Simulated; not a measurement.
**Notes on Li2CN2**

```
N C Li
1.0
     0.00000    3.69842    0.00000
     3.69842    0.00000    0.00000
     1.84921    1.84921   -4.34743
N C Li
2 1 2
Cartesian
  1.8492 1.8492 -3.1136
  3.6984 3.6984 -1.2338
  0.0000 0.0000 0.0000
  1.8492 3.6984 -2.1737
  3.6984 1.8492 -2.1737
```

Level: PBE, no spin polarisation; 420 eV; 8×8×8 Γ-centred mesh; gaussian occupations (width 0.0793 eV); the program, fixed geometry.

Electronic structure: The gap is 3.75 eV, direct at the points sampled.
Forces: The largest is on N2 (and as large on other atoms): 0.18 eV/Å, components (0.00, 0.00, -0.18). It makes 180° with the line to a nearest neighbour, C3 at 1.23 Å, pointing away from it.
Stress: The pressure is 0.7 GPa (compression positive), so with the atoms held at these fractions the cell would first expand. The principal stresses 0.2, 0.2, 1.6 GPa differ, so its shape would change too.
Relaxing would lower it.

Origin: a database entry at a rescaled volume.

Time and hardware: the run behind this (5 atoms in its input) took 75 s on one thread (processor not recorded). The program was a development build.
